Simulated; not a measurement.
YSe: single point with PBE

YSe:

```xyz
2
Lattice="0.0000 2.8515 2.8515 2.8515 0.0000 2.8515 2.8515 2.8515 0.0000" Properties=species:S:1:pos:R:3 pbc="T T T"
Y     2.8515    2.8515    2.8515
Se    0.0000    0.0000    0.0000
```

* Program: an electronic-structure code
* Task: single point
* Functional: PBE
* Potentials or basis: built-in PAW
* Cutoff: 420 eV (not typed: the program's choice for these potentials)
* k mesh: 8 × 8 × 8
* Occupations: fermi-dirac, width 0.05 eV
* Spin: no spin polarisation

* Pressure: 3.1 GPa
* Band gap on the k mesh: none (metal or under the smearing width)

Levels at points of the mesh, in eV from the Fermi level:
| k point | band 11 | band 12 | band 13 | band 14 | band 15 | band 16 | band 17 | band 18 |
| --- | --- | --- | --- | --- | --- | --- | --- | --- |
| (0.00, 0.00, 0.00) | -3.02 | -3.02 | -3.02 | -0.21 | -0.21 | -0.21 | 0.58 | 0.58 |
| (0.00, 0.00, -0.50) | -6.91 | -4.92 | -4.92 | 1.75 | 2.34 | 2.34 | 2.43 | 5.66 |
| (0.00, -0.50, -0.50) | -5.49 | -3.90 | -3.90 | -2.18 | 1.70 | 2.62 | 3.23 | 3.23 |

Run time: 2.1 s on 1 thread of Arm Neoverse V1 (shared host), peak memory 0.31 GiB.
